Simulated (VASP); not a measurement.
Runs of VASP 6.6.1 on Te2W. Symmetry: P6_3/mmc, No. 194, hexagonal system. The conventional cell has a = 3.605 Å, b = 3.605 Å, c = 13.567 Å, α = 90.00°, β = 90.00°, γ = 120.00°. Te (site symmetry 3m) has 3 W at 2.74 Å as nearest neighbours. W (site symmetry -6m2) has 6 Te at 2.74 Å as nearest neighbours. Measurements of this composition are mostly on another form, of space group No. 31.

| cell | further INCAR settings | gap on the mesh (eV) | pressure (GPa) | largest force (eV/Å) |
| --- | --- | --- | --- | --- |
| biaxial strain in the a-b plane, c and atoms relaxed: -3.0 % | ALGO = Fast; EDIFF = 1e-07; NBANDS = 35 | 0.67 | 3.7 | 0.02 |
| biaxial strain in the a-b plane, c and atoms relaxed: -4.5 % | ALGO = Fast; EDIFF = 1e-06; NBANDS = 35 | 0.58 | (b) | 0.02 |
| biaxial strain in the a-b plane, c and atoms relaxed: -3.0 % | ALGO = Fast; EDIFF = 1e-06; NBANDS = 35 | 0.68 | 3.7 | 0.05 |
| biaxial strain in the a-b plane, c and atoms relaxed: -4.5 % | ALGO = Fast; EDIFF = 1e-07; NBANDS = 35 | 0.58 | 5.6 | 0.01 |
| as given | ALGO = Fast; EDIFF = 1e-06; NBANDS = 35 | 0.57 | (a) | 0.02 |

Alike in all rows: task single point; level PBE+D3(BJ); potentials or basis VASP PAW PBE potentials, release 64 (Te, W_sv); no spin polarisation; k mesh 9 × 9 × 2; cutoff (eV) 520; smearing gaussian 0.02 eV.

Estimate the missing entries.

(a) -2.8; (b) 5.9.

Caveats: spin-orbit coupling is left out, which moves the levels of the heavy elements; an odd mesh through Γ misses points on the zone boundary, where band edges often lie.

A k mesh can miss the band edges, and the runs leave out spin-orbit coupling on Te, W.

Time and hardware: 5 timed runs behind this (PBE+D3(BJ) single point; inputs of 6 atoms) took 2.1 to 2.6 min of wall time each (median 2.2 min), on one MPI rank of AMD EPYC 9R45 (Zen 5). Launch command: `mpirun -np 1 vasp_std > vasp.out`. The hosts were shared with other jobs.
